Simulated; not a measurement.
# Na₃MgPCO₇: what each run costs

Cell: 26 atoms, space group P2_1/m, a = 5.156 Å, b = 6.616 Å, c = 8.827 Å, α = 90.00°, β = 90.31°, γ = 90.00°.

All runs are DFT with the program on 1 thread of Arm Neoverse V2 (aarch64; 8 cores open to the job, memory cap 3.0 GiB, no GPU), a shared host.

Problem. Rank the runs by wall time, shortest first.
A. relaxation of the ions, PBE, 420 eV, 4×3×2 k-points, smearing 0.02 eV
B. core holes on 5 sites, PBE, 420 eV, 4×3×2 k-points, fixed occupations
C. dielectric tensor by linear response, PBE, 420 eV, 4×3×2 k-points, fixed occupations

Solution. A (2.2 min, 0.75 GiB), B (5.1 min, 0.75 GiB), C (10 min, 1.8 GiB).
